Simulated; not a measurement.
**TiAu under strains and displacements**

These are results of an electronic-structure code, DFT PBE, scalar-relativistic, plane waves, PAW, not measurements.

Settings: cutoff 420 eV, Γ-centred mesh 12×12×8 on the computed 4-atom cell, Gaussian smearing of 0.10 eV; no spin polarisation.

Reference cell:

```xyz
4
Lattice="3.3223 0.0000 0.0000 0.0000 3.3223 0.0000 0.0000 0.0000 6.1029" Properties=species:S:1:pos:R:3 pbc="T T T"
Ti    0.0000    1.6611    5.2760
Ti    1.6611    0.0000    0.8270
Au    0.0000    1.6611    2.1992
Au    1.6611    0.0000    3.9038
```

Each variant moves atoms of this cell by the vectors given, if any (Å), and then applies a symmetric strain (tensor components, Cartesian axes). The reference cell isn't relaxed at this level. Energies are per atom at zero smearing, counted from the reference cell. Pressure is positive in compression.

1. strain (xx yy zz yz xz xy, %) -0.09 -0.09 -9.09 0.00 0.00 0.00; moves: Ti1 (0.000, 0.000, 0.354); Ti2 (0.000, 0.000, -0.354); Au3 (0.000, 0.000, -0.001); Au4 (0.000, 0.000, 0.001)
2. strain (xx yy zz yz xz xy, %) 4.20 4.20 -1.80 0.00 0.00 0.00; moves: Ti1 (0.000, 0.000, 0.244); Ti2 (0.000, 0.000, -0.244); Au3 (0.000, 0.000, -0.255); Au4 (0.000, 0.000, 0.255)
3. strain (xx yy zz yz xz xy, %) 0.97 0.97 2.47 0.00 0.00 0.00; moves: Ti1 (0.000, 0.000, 0.055); Ti2 (0.000, 0.000, -0.055); Au3 (0.000, 0.000, 0.064); Au4 (0.000, 0.000, -0.064)
4. strain (xx yy zz yz xz xy, %) 0.27 0.27 -2.73 0.00 0.00 0.00; moves: Ti1 (0.000, 0.000, 0.078); Ti2 (0.000, 0.000, -0.078); Au3 (0.000, 0.000, -0.033); Au4 (0.000, 0.000, 0.033)
5. strain (xx yy zz yz xz xy, %) 4.74 4.74 3.24 0.00 0.00 0.00; moves: Ti1 (0.000, 0.000, -0.084); Ti2 (0.000, 0.000, 0.084); Au3 (0.000, 0.000, -0.011); Au4 (0.000, 0.000, 0.011)
6. strain (xx yy zz yz xz xy, %) -1.49 -1.49 -2.99 0.00 0.00 0.00; moves: Ti1 (0.000, 0.000, 0.149); Ti2 (0.000, 0.000, -0.149); Au3 (0.000, 0.000, 0.151); Au4 (0.000, 0.000, -0.151)
7. strain (xx yy zz yz xz xy, %) -4.88 -4.88 4.12 0.00 0.00 0.00; moves: Ti1 (0.000, 0.000, 0.189); Ti2 (0.000, 0.000, -0.189); Au3 (0.000, 0.000, -0.096); Au4 (0.000, 0.000, 0.096)
8. strain (xx yy zz yz xz xy, %) -3.70 -3.70 5.30 0.00 0.00 0.00; moves: Ti1 (0.000, 0.000, -0.083); Ti2 (0.000, 0.000, 0.083); Au3 (0.000, 0.000, -0.016); Au4 (0.000, 0.000, 0.016)
9. strain (xx yy zz yz xz xy, %) 5.16 5.16 2.16 0.00 0.00 0.00; moves: Ti1 (0.000, 0.000, -0.039); Ti2 (0.000, 0.000, 0.039); Au3 (0.000, 0.000, -0.076); Au4 (0.000, 0.000, 0.076)

The reference cell has pressure 2.80 GPa, largest force 0.115 eV/Å and gap none (metal).

| result | ΔE (meV/atom) | P (GPa) | largest force (eV/Å) |
| --- | --- | --- | --- |
| A | 209.2 | 15.36 | 2.34 |
| B | 93.5 | 10.06 | 1.84 |
| C | 175.4 | 14.95 | 2.46 |
| D | 367.5 | 5.92 | 3.26 |
| E | 556.3 | 27.22 | 3.87 |
| F | 87.6 | -10.90 | 0.66 |
| G | 79.6 | -10.43 | 0.41 |
| H | 36.1 | 6.54 | 1.13 |
| I | 28.4 | -3.66 | 0.81 |

(1) Which variant gave which result?

Spin-orbit coupling is left out, which matters for the bands of heavy elements.

Results:

(1) A is 6, B is 8, C is 7, D is 2, E is 1, F is 5, G is 9, H is 4, I is 3.

Time and hardware: 10 timed runs behind this (PBE single point; inputs of 4 atoms) needed 12 to 21 s of wall time each (median 13 s), on one thread (processor not recorded). The program was a development build.
